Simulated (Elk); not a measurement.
Deep levels in CuS

```
CELL_PARAMETERS angstrom
3.34320 0.00000 0.00000
-1.67160 2.89530 0.00000
0.00000 0.00000 6.17982
ATOMIC_POSITIONS crystal
Cu 0.66667 0.33333 0.25000
Cu 0.33333 0.66667 0.75000
S 0.00000 0.00000 0.50000
S 0.00000 0.00000 0.00000
```

Atom numbers follow the list: Cu1, Cu2, S3, S4.

Conventional cell: a = 3.343 Å, b = 3.343 Å, c = 6.180 Å, α = 90.00°, β = 90.00°, γ = 120.00°. Cu (atom 1) has 6 S at 2.47 Å as nearest neighbours. S (atom 3) has 6 Cu at 2.47 Å as nearest neighbours.

Structure from Materials Project entry mp-558139 (possibly hypothetical), not relaxed further.

The calculation used Elk 11.2.3 with local patches, DFT, PBE, all-electron APW+lo, Dirac cores, scalar-relativistic bands.

The runs use a Γ-centred 11×11×6 k mesh, Fermi–Dirac smearing of 0.0544 eV, R·Kmax = 8 on the mean sphere radius, lmax = 10, no spin polarisation; Elk's stock basis has no local orbital for empty d or f shells, so empty levels can lie too high; no run of a second program bears this one out, and levels, gaps and moments can depend on Elk's basis and start.

Levels are Kohn–Sham eigenvalues in eV below the Fermi level. Cores are solved by the Dirac equation on point nuclei, without Breit or QED terms; the bands are scalar-relativistic. These are initial-state values: measured binding energies are usually larger (except deep s levels of the heaviest atoms), while splittings and shifts carry over better.

Cu1 (sphere radius 2.24 bohr, 27.79 e inside): 1s 8846.8, 2s 1060.08, 2p1/2 928.35, 2p3/2 907.86, 3s 112.38
S3 (sphere radius 2.05 bohr, 14.02 e inside): 1s 2399.9, 2s 205.97, 2p1/2 151.60, 2p3/2 150.34

Question: What are the spin–orbit splittings of the core shells of Cu1?

Answer: 2p 20.5 eV.

Timing: the Elk run behind this (4 atoms in its input) took 2.8 min (wall time) on one thread (processor not recorded).
